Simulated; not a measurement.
Crystal: Te2Mo.

```xyz
12
Lattice="6.3300 0.0000 0.0000 0.0000 3.4690 0.0000 -0.9468 0.0000 13.8276" Properties=species:S:1:pos:R:3 pbc="T T T"
Te    5.4013    2.6018    8.3588
Te   -0.0181    0.8672    5.4688
Te    4.9099    0.8672   11.7728
Te    0.4733    2.6018    2.0548
Te    1.7550    2.6018   12.3826
Te    3.6282    0.8672    1.4450
Te    2.1916    0.8672    8.9658
Te    3.1917    2.6018    4.8618
Mo    4.2299    2.6018   13.7253
Mo    1.1533    0.8672    0.1023
Mo    3.8493    0.8672    6.8225
Mo    1.5339    2.6018    7.0051
```

* Program: an electronic-structure code
* Task: relaxation of cell and atoms
* Functional: revPBE
* Potentials or basis: built-in PAW
* Cutoff: 420 eV (not typed: the program's choice for these potentials)
* k mesh: 4 × 8 × 2
* Occupations: fermi-dirac, width 0.05 eV
* Spin: no spin polarisation

At the start: volume 25.30 Å³/atom.

Problem. Where does the relaxation end?

Solution. It ends after 22 steps and the volume is 36.67 Å³/atom (+44.9 %); space group P2_1/m (No. 11, to 0.05 Å).

The path:
```csv
step,energy change (eV),largest force (eV/Å),volume (Å³)
1,0.0000,0.2158,303.64
2,-0.0360,0.4559,348.20
3,-0.3177,0.0979,337.54
4,-0.4141,0.1052,347.72
5,-0.4416,0.0537,358.79
6,-0.4442,0.0664,361.40
7,-0.4465,0.0174,359.78
8,-0.4467,0.0044,359.65
9,-0.4886,0.0046,359.65
10,-0.5116,0.0142,367.31
11,-0.5450,0.0318,382.32
12,-0.5624,0.0041,397.86
13,-0.5628,0.0045,405.73
14,-0.5634,0.0027,403.78
15,-0.5773,0.0028,403.78
16,-0.5806,0.0937,411.37
17,-0.5869,0.1078,426.16
18,-0.5885,0.0042,432.95
19,-0.5874,0.0448,441.80
20,-0.5880,0.0373,440.05
21,-0.5881,0.0011,440.02
22,-0.5941,0.0014,440.02
```

Final structure:
```xyz
12
Lattice="6.4145 0.0000 0.0702 0.0000 3.4901 0.0000 -0.8061 0.0000 19.6461" Properties=species:S:1:pos:R:3 pbc="T T T"
Te    5.5451    2.6176   11.3673
Te    0.0633    0.8725    8.3490
Te    5.1221    0.8725   17.6437
Te    0.4863    2.6176    2.0726
Te    1.9671    2.6176   18.1972
Te    3.6413    0.8725    1.5191
Te    2.2726    0.8725   11.9196
Te    3.3358    2.6176    7.7967
Mo    4.4462    2.6176   19.6111
Mo    1.1622    0.8725    0.1051
Mo    3.9684    0.8725    9.7784
Mo    1.6400    2.6176    9.9378
```

Caveat: the volume moved by over 15 %; the plane-wave basis is chosen anew once the cell has moved, so the energies of steps on either side of that aren't comparable; the volume moved by +45 % from the deposited cell, more than functionals usually miss; the PAW data sets come from PBE, with cores solved anew for the run's functional, which leaves a small shift of forces and pressure.

Time and hardware: the revPBE cell relaxation behind this (12 atoms in its input) needed 13 min of wall time on 4 threads of Intel Xeon at 2.5 GHz (Skylake/Cascade Lake), with a peak memory of 2.1 GiB. Command: `dft run input.yaml --threads 4 --pin off --max-ram 11264MiB --backend cpu --events-out ev --progress --plain --runs-dir out`. The host was shared, so the time is rough. The program was a development build.
